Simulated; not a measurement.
Runs of the program on Bi. It takes space group Im-3m (No. 229, cubic). Conventional cell: a = 3.963 Å, b = 3.963 Å, c = 3.963 Å, α = 90.00°, β = 90.00°, γ = 90.00°. Bi (site symmetry m-3m) is surrounded by 8 Bi at 3.43 Å. This isn't the form of Bi at room conditions, which is rhombohedral.

```csv
task,level,smearing,gap on the mesh (eV),pressure (GPa)
single point,PBE,gaussian 0.019 eV,none,0.9
single point,PBE,gaussian 0.022 eV,none,0.9
band structure,RPBE,fermi-dirac 0.05 eV,-,2.3
single point,PBE,gaussian 0.011 eV,none,0.9
band structure,r2SCAN,fermi-dirac 0.05 eV,-,(a)
single point,PBE,gaussian 0.02 eV,none,0.9
```

Alike in all rows: potentials or basis all-electron LAPW, scalar-relativistic; no spin polarisation; cell as given; k mesh 9 × 9 × 9; cutoff (eV) 159; basis error allowed 0.001 eV/atom.

Q: Fill in the values left out.

A: (a) 0.1.

Caveats: spin-orbit coupling is left out, which moves the levels of the heavy elements.

A k mesh can miss the band edges, and the runs leave out spin-orbit coupling on Bi.

A gap of «none» marks a metal or a gap under the smearing width.

Wall time of the runs: PBE single point (4 runs), 2.7 s each; RPBE band structure, 4.3 s; r2SCAN band structure, 5.1 s. They ran on one thread of Arm Neoverse V2. This isn't a like-for-like benchmark. The hosts were shared with other jobs. The program was a development build.
